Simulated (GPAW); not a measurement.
# CaF2 (Fluorite) (Fm-3m) in GPAW: a series of runs

Aim: see how the results for CaF2 (Fluorite) move with the level of theory and the settings. Levels: PBEsol, TB-mBJ. Tasks: band structure, single point.

Program: GPAW 26.7.0. These are calculated values, not measurements. Logs are shortened: lines on timing, memory, paths and dates and some standing lists are left out, and cuts for length are marked. The log counts tension as positive stress, the text compression.

## 1. The structure

Symmetry: Fm-3m, No. 225, cubic system. Conventional cell: a = 5.462 Å, b = 5.462 Å, c = 5.462 Å, α = 90.00°, β = 90.00°, γ = 90.00°. Ca (site symmetry m-3m) is surrounded by 8 F at 2.37 Å. F (site symmetry -43m) is surrounded by 4 Ca at 2.37 Å.

## 2. Band structure, PBEsol, 13.04 Å³/atom

run.py

```python
from ase import Atoms
from ase.dft.bandgap import bandgap
from ase.io import write
from ase.units import GPa
from gpaw import GPAW, PW, setup_paths

setup_paths.insert(0, '.')

atoms = Atoms(['Ca', 'F', 'F'],
              cell=[[0.0, 2.731, 2.62176],
                    [2.731, 0.0, 2.62176],
                    [2.731, 2.731, 0.0]],
              scaled_positions=[[0.0, 0.0, 0.0],
                                [0.75, 0.75, 0.75],
                                [0.25, 0.25, 0.25]],
              pbc=True)

calc = GPAW(mode=PW(800),
            xc='PBEsol',
            kpts={'size': (8, 8, 8), 'gamma': True},
            occupations={'name': 'fermi-dirac', 'width': 0.05},
            nbands=22,
            convergence={'density': 1e-05, 'energy': 1e-05},
            maxiter=150,
            txt='gpaw.txt')
atoms.calc = calc
energy = atoms.get_potential_energy()
forces = atoms.get_forces()
stress = atoms.get_stress()
calc.write('gs.gpw')
write('result.traj', atoms)
print(f'Energy: {energy:.6f} eV')
print('Forces (eV/A):')
print(forces.round(4))
print('Stress (GPa):', (stress / GPa).round(3))
print('Fermi level:', round(calc.get_fermi_level(), 4), 'eV')
print(f'Gap: {bandgap(calc)[0]:.4f} eV, direct: {bandgap(calc, direct=True)[0]:.4f} eV')

path = atoms.cell.bandpath('GXYSGZS1NPY1Z,XP', npoints=100, eps=1e-4)
bs_calc = calc.fixed_density(kpts=path, symmetry='off', nbands=33,
                             convergence={'bands': 'CBM+6.0', 'eigenstates': 1e-6}, txt='bands.txt')
bs = bs_calc.band_structure()
bs.write('bs.json')
print(f'Gap on the path: {bandgap(bs_calc)[0]:.4f} eV')
```

Potentials or basis: PAW data sets generated in the run's folder for this functional, pw.

On the command line:

```console
$ gpaw-setup -f PBEsol Ca F
$ OMP_NUM_THREADS=1 python run.py
```

gpaw.txt:

```text
__  _  _
 | _ |_)|_||  |
 |__||  | ||/\| - 26.7.0

Input parameters:
  mode=PW(ecut=800.0),
  convergence={'density': 1e-05, 'energy': 1e-05},
  kpts=MonkhorstPack(size=(8, 8, 8), gamma=True),
  maxiter=150,
  nbands=22,
  occupations=Occupations(name='fermi-dirac', width=0.05),
  xc=XC(name='PBEsol')

Diagonalizing LCAO Hamiltonian
Converting LCAO to pw mode

                    F

           F

       Ca

Atoms  # Å, Bohr magnetons
|   | symbol |        x |        y |        z |    initial magnetic moments |
|---|--------|----------|----------|----------|-----------------------------|
| 0 |     Ca | 0.000000 | 0.000000 | 0.000000 | ( 0.0000,  0.0000,  0.0000) |
| 1 |      F | 4.096500 | 4.096500 | 3.932640 | ( 0.0000,  0.0000,  0.0000) |
| 2 |      F | 1.365500 | 1.365500 | 1.310880 | ( 0.0000,  0.0000,  0.0000) |

Unit cell  # Å
| periodic |        x |        y |        z |  lengths |    angles |
|----------|----------|----------|----------|----------|-----------|
|      yes | 0.000000 | 2.731000 | 2.621760 | 3.785761 | 59.329651 |
|      yes | 2.731000 | 0.000000 | 2.621760 | 3.785761 | 59.329651 |
|      yes | 2.731000 | 2.731000 | 0.000000 | 3.862217 | 61.340698 |

Number of symmetries: 16
Symmetry operations  # r_c * U_cc + t_c -> r_c
|    | kind |            matrix            |
|----|------|------------------------------|
|  0 |  σ   |  1, 0, 0,  1, 0,-1,  1,-1, 0 |
|  1 |  E   |  1, 0, 0,  0, 1, 0,  0, 0, 1 |
|  2 |  C4  |  1, 0,-1,  1, 0, 0,  1,-1, 0 |
|  3 |  σ   |  1, 0,-1,  0, 1,-1,  0, 0,-1 |
|  4 |  σ   |  0, 1, 0,  1, 0, 0,  0, 0, 1 |
|  5 |  C4  |  0, 1, 0,  0, 1,-1, -1, 1, 0 |
|  6 |  C2  |  0, 1,-1,  1, 0,-1,  0, 0,-1 |
|  7 |  σ   |  0, 1,-1,  0, 1, 0, -1, 1, 0 |
|  8 |  C2  |  0,-1, 1,  0,-1, 0,  1,-1, 0 |
|  9 |  σ   |  0,-1, 1, -1, 0, 1,  0, 0, 1 |
| 10 |  S4  |  0,-1, 0,  0,-1, 1,  1,-1, 0 |
| 11 |  C2  |  0,-1, 0, -1, 0, 0,  0, 0,-1 |
| 12 |  C2  | -1, 0, 1,  0,-1, 1,  0, 0, 1 |
| 13 |  S4  | -1, 0, 1, -1, 0, 0, -1, 1, 0 |
| 14 |  i   | -1, 0, 0,  0,-1, 0,  0, 0,-1 |
| 15 |  C2  | -1, 0, 0, -1, 0, 1, -1, 1, 0 |

BZ-sampling:
  Number of BZ points: 512
  Number of IBZ points: 59

  Monkhorst-Pack size: [8, 8, 8]
  Monkhorst-Pack shift: [0.0625, 0.0625, 0.0625]

K-points  # in reciprocal-cell coordinates
|     |                                coordinates |     weight |
|-----|--------------------------------------------|------------|
|   0 | (  0.00000000,   0.00000000,   0.00000000) | 0.00195312 |
|   1 | (  0.12500000,   0.00000000,   0.12500000) | 0.00781250 |
|   2 | (  0.12500000,   0.12500000,   0.00000000) | 0.00390625 |
|   3 | (  0.12500000,   0.12500000,   0.12500000) | 0.01562500 |
|   4 | (  0.12500000,   0.12500000,   0.25000000) | 0.00781250 |
|   5 | (  0.25000000,  -0.25000000,   0.50000000) | 0.00390625 |
|   6 | (  0.25000000,   0.00000000,   0.25000000) | 0.00781250 |
|   7 | (  0.25000000,   0.12500000,   0.12500000) | 0.01562500 |
|   8 | (  0.25000000,   0.12500000,   0.25000000) | 0.03125000 |
|   9 | (  0.25000000,   0.12500000,   0.37500000) | 0.01562500 |
| ... |                                            |            |
|  58 | (  0.50000000,   0.50000000,   0.50000000) | 0.00781250 |

Plane wave coefficients: 2028
Cutoff: 800.0 eV

Spin-components: 1 (collinear spins)
Bands:           22
Projectors:      15
Spin-degeneracy: 2
Datatype:        complex128

Parallelization:
  kpt:    1
  domain: 1
  band:   1

Density:
  Valence electrons: 24.0
  Components: 1
  Grid points: [27 27 27]
  Charge: 0.0  # |e|

Potential:
  Grid points: [27 27 27]

species:
  Ca:
    name:    Calcium
    Z:       20.0
    valence: 10
    core:    10
    charge:  0.0  # [|e|]
    compensation charges:
      type: gauss
      rc: 0.37  # [Å]
      lmax: 2
    cutoffs:
      filter: 2.10  # [Å]
      core: 1.17  # [Å]
    projectors
    | kind |    occ | energy [eV] | rcut [Å] |
    |------|--------|-------------|----------|
    |   3s |  2.000 |     -46.952 |    1.175 |
    |   4s |  2.000 |      -3.764 |    1.175 |
    |   3p |  6.000 |     -27.950 |    1.154 |
    |    p |        |      -0.738 |    1.154 |
    |    d |        |       0.000 |    0.937 |

    Using partial waves for Ca as LCAO basis

  F:
    name:    Fluorine
    Z:       9.0
    valence: 7
    core:    2
    charge:  0.0  # [|e|]
    compensation charges:
      type: gauss
      rc: 0.20  # [Å]
      lmax: 2
    cutoffs:
      filter: 1.14  # [Å]
      core: 0.74  # [Å]
    projectors
    | kind |    occ | energy [eV] | rcut [Å] |
    |------|--------|-------------|----------|
    |   2s |  2.000 |     -29.719 |    0.635 |
    |   2p |  5.000 |     -11.050 |    0.635 |
    |    s |        |      -2.507 |    0.635 |
    |    p |        |      16.162 |    0.635 |
    |    d |        |       0.000 |    0.635 |

    Using partial waves for F as LCAO basis

Reference energy: -23899.578869  # eV

eigensolver:
  PPCG
  Converge bands: occupied
  niter=2

density mixing:
  MSR1-Mixer
  Pratt-step length: 0.05
  Maximum mixing coefficient: 0.75
  Old densities: 10
  SVD Regularization: 0.005
  Good broyden scale: 1.0
  Trust region scale: 1.0
  Backstep threshold: 4.0
  History deletion threshold: 6.0
  Fourier metric: weight=20.0, sigma=0.015

occupation numbers:
  Fermi-Dirac:
    width: 0.0500  # eV

poisson solver:
  ecut: 6400.0  # eV

xc functional:
  name: PBEsol with 2 nearest neighbor stencil

convergence criteria:
- Maximum integral of absolute [dens]ity change: 1e-05 electrons / valence electron
- Maximum [total energy] change in last 3 cyles: 1e-05 eV / valence electron
- Maximum integral of absolute [eigenst]ate change: 4e-08 eV^2 / valence electron
maximum number of iterations: 150

SCF iterations
|iter     | |      energy | eigst |  dens |
|---------|-|-------------|-------|-------|
|iter:   1| |  -18.598792 | -0.03 |       |
|iter:   2| |  -18.410759 | -2.17 | -1.15 |
|iter:   3| |  -17.869927 | -0.77 | -1.20 |
|iter:   4| |  -17.877857 | -2.78 | -1.63 |
|iter:   5| |  -17.889396 | -3.45 | -1.95 |
|iter:   6| |  -17.889560 | -5.31 | -3.08 |
|iter:   7| |  -17.889597c| -5.88 | -3.45 |
|iter:   8| |  -17.889597c| -8.30c| -4.56 |
|iter:   9| |  -17.889597c| -7.89c| -5.01c|

Converged in 9 steps
Energy contributions relative to reference atoms: (reference = -23899.578869)

Energy contributions:
  Kinetic:          21.091063
  Coulomb:         -19.043931
  Zero:             -0.490747
  External:          0.000000
  Xc:              -19.445982
  Entropy:          -0.000000
  Spinorbit:         0.000000
  ----------------------------
  Free energy:     -17.889597
  Extrapolated:    -17.889597

dipole moment: (-18.070960, -18.070960, -17.348122)  # |e|*Ang

Fermi level: 3.689
Eigenvalues  # (at kpt = [0.000, 0.000, 0.000])
| band index |      eig [eV] | occ [0-2] |
|------------|---------------|-----------|
|          0 |       -34.470 |     2.000 |
|        ... |               |           |
|          4 |       -15.519 |     2.000 |
|          5 |       -15.519 |     2.000 |
|          6 |        -1.169 |     2.000 |
|          7 |        -1.052 |     2.000 |
|          8 |        -1.052 |     2.000 |
|          9 |         0.804 |     2.000 |
[... 8 lines left out ...]
|         18 |        18.134 |     0.000 |
|         19 |        18.134 |     0.000 |
|        ... |               |           |
|         21 |        24.348 |     0.000 |

Gap: 7.125 eV
Transition (v -> c):
  (s=0, k=54, n=11, [0.50, 0.50, 0.00]) -> (s=0, k=0, n=12, [0.00, 0.00, 0.00])
Direct/indirect transitions are different
Direct gap: 7.355 eV
Transition at: (s=0, k=0, n=11, [0.00, 0.00, 0.00])

Forces  # eV/Ang
|        x |        y |        z |
|----------|----------|----------|
| -0.00000 |  0.00000 |  0.00000 |  # Ca   0
|  0.00000 |  0.00000 |  0.00000 |  # F    1
| -0.00000 | -0.00000 | -0.00000 |  # F    2

Stress tensor  # eV/Ang^3
|         x |        y |         z |
|-----------|----------|-----------|
|  0.006979 | 0.000000 | -0.000000 |
|  0.000000 | 0.006979 |  0.000000 |
| -0.000000 | 0.000000 | -0.023971 |

# Writing to gs.gpw (mode='')
```

Wall time 1.7 min (1 thread of Arm Neoverse V2, shared host); peak memory 0.39 GiB.

What came out:

- Free energy: -17.8896 eV
- Pressure: 0.5 GPa
- Band gap on the k mesh: 7.12 eV, indirect (least direct gap 7.36 eV)
- Band gap along the path: 7.12 eV, indirect (least direct gap 7.36 eV)

Caveat: the density grid can change from cell to cell, which puts small steps into energies and stress.

## 3. Band structure, PBEsol, 13.31 Å³/atom

Edit run.py of step 2 so:

```diff
@@ -9,4 +9,4 @@
 atoms = Atoms(['Ca', 'F', 'F'],
-              cell=[[0.0, 2.731, 2.62176],
-                    [2.731, 0.0, 2.62176],
+              cell=[[0.0, 2.731, 2.67638],
+                    [2.731, 0.0, 2.67638],
                     [2.731, 2.731, 0.0]],
```

Potentials or basis: PAW data sets generated in the run's folder for this functional, pw.

On the command line:

```console
$ gpaw-setup -f PBEsol Ca F
$ OMP_NUM_THREADS=1 python run.py
```

It took 1.8 min on 1 thread of Arm Neoverse V2, shared host; peak memory 0.4 GiB.

It converged, with:

```yaml
Free_energy: -17.9084 eV
Pressure: -1.3 GPa
Band_gap_on_the_k_mesh: 7.12 eV, indirect (least direct gap 7.37 eV)
Band_gap_along_the_path: 7.12 eV, indirect (least direct gap 7.37 eV)
```

Caveat: the density grid can change from cell to cell, which puts small steps into energies and stress.

[end of part 1 of 2]
